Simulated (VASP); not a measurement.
# YZn (Pm-3m) in VASP: further runs, part 2 of 2

VASP 6.6.1. Earlier steps stand in the parts before.

**3. Relaxation of cell and atoms, PBE (cell and atoms relaxed tightly for response)**

INCAR reads:

```
PREC     = Accurate       # precision mode
ENCUT    = 600            # plane-wave cutoff, eV
EDIFF    = 1E-7           # SCF threshold, eV
ISMEAR   = -1             # smearing method
SIGMA    = 0.15           # smearing width, eV
LREAL    = False          # projectors in reciprocal space
LASPH    = True           # aspherical terms in the spheres
NELM     = 80             # most SCF steps
ALGO     = Normal         # electronic algorithm
ISIF     = 3              # what is computed and relaxed
LWAVE    = False          # write WAVECAR
LCHARG   = False          # write CHGCAR
GGA      = PE             # functional
IBRION   = 2              # ionic algorithm
NSW      = 80             # ionic steps
EDIFFG   = -0.001         # ionic threshold
```

KPOINTS reads:

```
regular mesh
0
Gamma
  12 12 12
```

POSCAR reads:

```
YZn
1.0
    3.5786680717      0.0000000000      0.0000000000
    0.0000000000      3.5786680717      0.0000000000
    0.0000000000      0.0000000000      3.5786680717
Y Zn
1 1
Direct
    0.0000000000      0.0000000000      0.0000000000
    0.5000000000      0.5000000000      0.5000000000
```

Potentials or basis: VASP PAW PBE potentials, release 64 (Y_sv, Zn).

Run with:

```
cat potpaw_PBE.64/Y_sv/POTCAR potpaw_PBE.64/Zn/POTCAR > POTCAR
mpirun -np 1 vasp_std > vasp.out
```

OUTCAR:

```text
PREC = Accurate
   ENCUT = 600
   EDIFF = 1E-7
   ISMEAR = -1
   LREAL = False
   LASPH = True
   NELM = 80
   ISIF = 3
   GGA = PE
   IBRION = 2
   NSW = 80
   EDIFFG = -0.001

 ion  position               nearest neighbor table
   1  0.000  0.000  0.000-   2 3.10   2 3.10   2 3.10   2 3.10   2 3.10   2 3.10   2 3.10   2 3.10

   2  0.500  0.500  0.500-   1 3.10   1 3.10   1 3.10   1 3.10   1 3.10   1 3.10   1 3.10   1 3.10

  LATTYP: Found a simple cubic cell.
 ALAT       =     3.5786680717
[... 625 lines left out ...]

  FORCE on cell =-STRESS in cart. coord.  units (eV):
  Direction    XX          YY          ZZ          XY          YZ          ZX
  --------------------------------------------------------------------------------------
  -------------------------------------------------------------------------------------
  Total       -0.0016624     -0.0016624     -0.0016624      0.0000000     -0.0000000      0.0000000
  in kB       -0.0581145     -0.0581145     -0.0581145      0.0000000     -0.0000000      0.0000000
  external PRESSURE =      -0.0581145 kB  Pullay stress =       0.0000000 kB

 VOLUME and BASIS-vectors are now :
 -----------------------------------------------------------------------------
  energy-cutoff  :      600.00
  volume of cell :       45.83
      direct lattice vectors                 reciprocal lattice vectors
     3.578668072  0.000000000  0.000000000     0.279433571  0.000000000  0.000000000
     0.000000000  3.578668072  0.000000000     0.000000000  0.279433571  0.000000000
     0.000000000  0.000000000  3.578668072     0.000000000  0.000000000  0.279433571

 POSITION                                       TOTAL-FORCE (eV/Angst)
 -----------------------------------------------------------------------------------
      0.00000      0.00000      0.00000         0.000000      0.000000      0.000000
      1.78933      1.78933      1.78933         0.000000      0.000000      0.000000
 -----------------------------------------------------------------------------------
    total drift:                                0.000000      0.000000      0.000000

  FREE ENERGIE OF THE ION-ELECTRON SYSTEM (eV)
  ---------------------------------------------------
  free  energy   TOTEN  =        -8.3543294086 eV

  energy  without entropy=       -8.2206021696  energy(sigma->0) =       -8.28746579

 reached required accuracy - stopping structural energy minimisation
```

OSZICAR:

```text
N       E                     dE             d eps       ncg     rms          rms(c)
DAV:   1     0.117117411655E+03    0.11712E+03   -0.12901E+04  2520   0.199E+03
DAV:   2    -0.349485188600E+01   -0.12061E+03   -0.11908E+03  2835   0.356E+02
DAV:   3    -0.862617202260E+01   -0.51313E+01   -0.50661E+01  3261   0.705E+01
DAV:   4    -0.877128124256E+01   -0.14511E+00   -0.14502E+00  3594   0.903E+00
DAV:   5    -0.877287052596E+01   -0.15893E-02   -0.15892E-02  3258   0.860E-01    0.278E+01
DAV:   6    -0.840761233836E+01    0.36526E+00   -0.10254E+00  3192   0.144E+01    0.170E+01
DAV:   7    -0.837218811395E+01    0.35424E-01   -0.69404E-01  3730   0.629E+00    0.338E+00
DAV:   8    -0.835817422332E+01    0.14014E-01   -0.11097E-01  3166   0.403E+00    0.730E-01
DAV:   9    -0.835443027443E+01    0.37439E-02   -0.33457E-02  2972   0.152E+00    0.158E-01
DAV:  10    -0.835432732590E+01    0.10295E-03   -0.21544E-03  3139   0.331E-01    0.537E-02
DAV:  11    -0.835432822971E+01   -0.90381E-06   -0.12039E-04  3644   0.991E-02    0.257E-02
DAV:  12    -0.835433096534E+01   -0.27356E-05   -0.12492E-05  3598   0.237E-02    0.227E-02
DAV:  13    -0.835432943690E+01    0.15284E-05   -0.40395E-06  3101   0.160E-02    0.182E-03
DAV:  14    -0.835432940862E+01    0.28276E-07   -0.31949E-07  2591   0.424E-03
   1 F= -.83543294E+01 E0= -.82874658E+01  d E =-.835433E+01
```

CONTCAR:

```text
YZn
   1.00000000000000
     3.5786680717000001    0.0000000000000000    0.0000000000000000
     0.0000000000000000    3.5786680717000001    0.0000000000000000
     0.0000000000000000    0.0000000000000000    3.5786680717000001
  Y               Zn
     1     1
Direct
     0.0000000000000000    0.0000000000000000    0.0000000000000000
     0.5000000000000000    0.5000000000000000    0.5000000000000000

  0.00000000E+00  0.00000000E+00  0.00000000E+00
  0.00000000E+00  0.00000000E+00  0.00000000E+00
```

It took 36 s on 1 thread of AMD EPYC 9R45 (Zen 5), shared host; peak memory 0.22 GiB.

What came out:

```yaml
Free_energy: -8.3543 eV
Pressure_after_relaxing: 0.0 GPa
Band_gap_on_the_k_mesh: none (metal or under the smearing width)
```

Final structure:
```
Y Zn
1.0
     3.57867    0.00000    0.00000
     0.00000    3.57867    0.00000
     0.00000    0.00000    3.57867
Y Zn
1 1
Direct
  0.00000 0.00000 0.00000
  0.50000 0.50000 0.50000
```

Levels at points of the mesh, in eV from the Fermi level:
```
           k point  band 10  band 11  band 12  band 13  band 14  band 15
(0.00, 0.00, 0.00)    -6.89    -0.03    -0.03     4.23     4.23     4.23
(0.50, 0.00, 0.00)    -4.08    -3.36     0.43     1.43     1.43     4.36
(0.50, 0.50, 0.00)    -3.93    -0.18    -0.18     0.17     2.78     2.78
(0.50, 0.50, 0.50)    -1.85    -1.85    -1.85    -0.49     5.14     5.14
```

Caveat: the relaxation stopped at its first step, so nothing moved.

**4. Single point, PBE**

INCAR reads:

```
SYSTEM = YZn
ALGO     = Fast           ! electronic algorithm
EDIFF    = 1E-6           ! SCF threshold, eV
ENCUT    = 520            ! plane-wave cutoff, eV
GGA      = PE             ! functional
ISIF     = 2              ! what is computed and relaxed
ISMEAR   = 0              ! smearing method
LASPH    = .TRUE.         ! aspherical terms in the spheres
LCHARG   = .FALSE.        ! write CHGCAR
LREAL    = .FALSE.        ! projectors in reciprocal space
LWAVE    = .FALSE.        ! write WAVECAR
NBANDS   = 18             ! bands
NELM     = 100            ! most SCF steps
PREC     = Accurate       ! precision mode
SIGMA    = 0.1            ! smearing width, eV
```

KPOINTS reads:

```
k-points
0
G
  6 6 6
  0 0 0
```

POSCAR reads:

```
YZn
1.0
    3.5600000000      0.0000000000      0.0000000000
    0.0000000000      3.5600000000      0.0000000000
    0.0000000000      0.0000000000      3.5600000000
Y Zn
1 1
Direct
    0.0000000000      0.0000000000      0.0000000000
    0.5000000000      0.5000000000      0.5000000000
```

Run with:

```
cat potpaw_PBE.64/Y_sv/POTCAR potpaw_PBE.64/Zn/POTCAR > POTCAR
mpirun -np 1 vasp_std > vasp.out
```

Wall time 17 s (1 thread of AMD EPYC 9R45 (Zen 5), shared host); peak memory 0.14 GiB.

Results (log left out):

```
Free energy            : -8.2961 eV
Pressure               : 1.0 GPa
Band gap on the k mesh : none (metal or under the smearing width)
```

Levels at points of the mesh, in eV from the Fermi level:
| k point | band 9 | band 10 | band 11 | band 12 | band 13 | band 14 | band 15 | band 16 |
| --- | --- | --- | --- | --- | --- | --- | --- | --- |
| (0.00, 0.00, 0.00) | -6.92 | -6.92 | -0.07 | -0.07 | 4.26 | 4.26 | 4.26 | 4.72 |
| (0.50, 0.00, 0.00) | -6.90 | -4.11 | -3.41 | 0.38 | 1.41 | 1.41 | 4.39 | 5.61 |
| (0.50, 0.50, 0.00) | -6.79 | -3.98 | -0.19 | -0.19 | 0.15 | 2.79 | 2.79 | 5.58 |
| (0.50, 0.50, 0.50) | -6.78 | -1.92 | -1.92 | -1.92 | -0.47 | 5.21 | 5.21 | 5.21 |

**5. Overview**

| task | cell | k mesh | cutoff (eV) | smearing | gap on the mesh (eV) | pressure (GPa) |
| --- | --- | --- | --- | --- | --- | --- |
| single point | cell and atoms relaxed tightly for response | 12 × 12 × 12 | 520 | fermi-dirac 0.15 eV | none | 0.0 |
| relaxation of cell and atoms | relaxed from: cell and atoms relaxed tightly for response | 12 × 12 × 12 | 600 | fermi-dirac 0.15 eV | none | 0.0 |
| single point | as given | 6 × 6 × 6 | 520 | gaussian 0.1 eV | none | 1.0 |

Alike in all rows: level PBE; potentials or basis VASP PAW PBE potentials, release 64 (Y_sv, Zn); no spin polarisation.

Caveats: the relaxation stopped at its first step, so nothing moved (some runs).

Total energies depend on the potentials used, so only differences within one code and one set of settings carry meaning.
